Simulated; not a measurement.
# What a change of settings does: Sn2Pt

First run: DFT, PBE, PAW with the program's default frozen-core files, scalar-relativistic.

Command: `dft run input.yaml --threads 1 --pin off --max-ram 3072MiB --backend cpu --events-out ev --progress --plain --runs-dir out` It took 7.8 s on 1 thread of Intel(R) Xeon(R) 6975P-C (Granite Rapids), with other jobs on the host, peak memory 0.59 GiB.

```yaml
crystal:
  lattice:
    - [0.0, 3.2125, 3.2125]
    - [3.2125, 0.0, 3.2125]
    - [3.2125, 3.2125, 0.0]
  atoms:
    - { symbol: Sn, position: [0.235, 0.235, 0.235] }
    - { symbol: Sn, position: [0.75, 0.75, 0.75] }
    - { symbol: Pt, position: [0.015, 0.015, 0.015] }
kpoints:
  mp_grid: { grid: [8, 8, 8] }
scf:
  occupations: { method: fermi_dirac, width: 0.05 }
hamiltonian:
  xc: pbe
  pseudopotentials: { kind: paw }
output:
  forces: true
  stress: true
  eigenvalues: true
  efg: { contact_densities: true }
  populations: true
```

The cell is entry 9009035 of the Crystallography Open Database, unrelaxed; the entry departs somewhat from later or room-temperature determinations.

This run: one bond, the shortest of the undistorted cell, set to 2.448 Å.

It converges in 7 SCF iterations at a pressure of 10.15 GPa, largest force 3.284 eV/Å, cutoff 420 eV.

The input is then changed:

```diff
 scf:
-  occupations: { method: fermi_dirac, width: 0.05 }
+  occupations: { method: methfessel_paxton, width: 0.01 }
+  algorithm: density_mixing
 hamiltonian:
   pseudopotentials: { kind: paw }
+  hubbard: { sites: [{ species: Pt, l: d, u_eff: 3.0 }], double_counting: fll }
 output:
```

What does the second run give?

It converges in 9 SCF iterations at a pressure of 10.32 GPa, largest force 3.160 eV/Å, cutoff 420 eV. More than one line changes, and not each need have an effect. Results part of its log:
```
SCF 1 converged in 9 iterations: F = -24571.065222 eV  dr2 = 2.32e-9
  greatest PAW one-centre occupation: 1.000 electrons in one spin orbital (limit 2), on the Pt atom at site 2 (counted from 0), in its partial waves of l = 0
SCF converged after 9 iterations
Stability not checked: this state was not tested for a lower state beside it, because cold or Methfessel-Paxton smearing, or corrected tetrahedra, fill the levels in a way that the test cannot read (fill_not_monotonic; see scf.lower_state_search)
Free energy (F): -24571.065222 eV
Harris-Foulkes:  -24571.065222 eV  (|F-HF|=1.42e-9)
Internal energy: -24571.065227 eV  (E = F + TS)
E sigma→0 (E₀):  -24571.065223 eV
Entropy (-TS):   0.000005 eV (0.002 meV/atom)
Fermi energy:    14.623700 eV
--- Per-component energies (eV) ---
  E_band       = -370.387758
  E_kinetic    = 1020.141001
  E_local      = -3845.265250  (includes V_loc(G=0)·N_el)
  E_nonlocal   = 136.715223
  E_hartree    = 1917.297316
  E_xc         = -1029.180772
  E_vxc        = -498.333251  (∫ρ·V_xc dr)
  E_hubbard    = 1.110828  (on-site DFT+U / exact-exchange correction)
  E_vhub       = -11.546646  (the Hubbard potential's part of the band-sum identity)
[... lines left out ...]
  P = ⅓ Tr σ = 10.3157 GPa (103.157 kbar)
--- PAW observables at the nuclei: V_zz in 10²¹ V/m², potentials from the cell's mean, atoms counted from 1 ---
  atom   1  Sn V_zz =   -17.507510   η = 0.0000   by run symmetry: allowed
            electrostatic potential = -8178.785155 V   contact ρ = 1236378.597603 e/Å³
  atom   2  Sn V_zz =    +6.540510   η = 0.0000   by run symmetry: allowed
            electrostatic potential = -8178.754308 V   contact ρ = 1236377.467335 e/Å³
  atom   3  Pt V_zz =    -2.245826   η = 0.0000   by run symmetry: allowed
            electrostatic potential = -16118.994240 V   contact ρ = 12084519.102029 e/Å³
--- Band table (eV; the first three rows and the last of 65) ---
  k-point 0: bands = ["-83.6651", "-38.0538", "-37.9323", "-37.9323", "-7.4630", "-7.4630", "-7.3631", "-7.3478", "-7.3478", "-7.2256", "-7.2000", "-7.2000", "-7.0845", "-7.0845", "2.7626", "8.4226", "8.7294", "8.7294", "9.9303", "9.9303", "11.9068", "16.5151", "16.7046", "16.7046", "17.1885", "17.8051", "17.8051", "18.5072"]
  k-point 1: bands = ["-83.6651", "-38.0538", "-37.9324", "-37.9324", "-7.4498", "-7.4497", "-7.3583", "-7.3456", "-7.3421", "-7.2301", "-7.2057", "-7.2038", "-7.0988", "-7.0979", "2.9427", "8.1653", "8.6881", "8.7854", "9.8969", "9.9148", "12.2640", "14.9071", "16.0365", "16.2197", "17.3420", "17.6655", "17.7582", "18.5867"]
  k-point 2: bands = ["-83.6651", "-38.0539", "-37.9326", "-37.9324", "-7.4132", "-7.4121", "-7.3447", "-7.3354", "-7.3255", "-7.2429", "-7.2221", "-7.2174", "-7.1388", "-7.1347", "3.4611", "7.4449", "8.8443", "8.8921", "9.8548", "9.9336", "11.9665", "14.0588", "15.0367", "15.4111", "16.6394", "17.2974", "17.8075", "19.2525"]
  k-point 64: bands = ["-83.6651", "-38.0545", "-37.9324", "-37.9324", "-7.3437", "-7.3286", "-7.3286", "-7.3069", "-7.3069", "-7.2636", "-7.2448", "-7.2448", "-7.2185", "-7.2185", "5.2865", "5.6296", "9.2260", "9.2260", "9.7223", "10.0059", "10.0059", "13.7982", "13.7982", "15.5706", "15.6939", "17.4009", "17.4009", "22.4125"]
Occupation matrices written to <dir>
--- Löwdin populations: 3 sites ---
  site symbol       q [e]
     0     Sn     13.9400
     1     Sn     13.9528
     2     Pt     17.8983
  spilling = 0.004542 (of n_electrons = 46.000000)
```
